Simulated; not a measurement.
Runs of the program on I. It takes space group Cmce (No. 64, orthorhombic). Conventional cell: a = 7.270 Å, b = 4.790 Å, c = 9.793 Å, α = 90.00°, β = 90.00°, γ = 90.00°. I (site symmetry m) is surrounded by 1 I at 2.68 Å.

| level | gap on the mesh (eV) | pressure (GPa) | largest force (eV/Å) |
| --- | --- | --- | --- |
| r2SCAN | 1.60 | (b) | 0.63 |
| LDA | 1.24 | (a) | 0.72 |
| PBEsol | 1.29 | 0.1 | 0.76 |
| PBE | 1.34 | 1.8 | 0.85 |

Alike in all rows: task band structure; potentials or basis all-electron LAPW, scalar-relativistic; no spin polarisation; cell as given; k mesh 7 × 7 × 3; cutoff (eV) 253; smearing fermi-dirac 0.05 eV; basis error allowed 0.002 eV/atom.

Problem. Fill in the values left out.

Solution. (a) -0.9; (b) 1.2.

Caveats: spin-orbit coupling is left out, which moves the levels of the heavy elements.

A k mesh can miss the band edges, and the runs leave out spin-orbit coupling on I.

Not every run made on this cell is shown here.

Time and hardware: 4 timed runs behind this (inputs of 4 atoms) took 37 to 41 s of wall time each, on 2 threads of Intel Xeon Platinum 8259CL (Skylake/Cascade Lake). The hosts were shared with other jobs. The program was a development build.
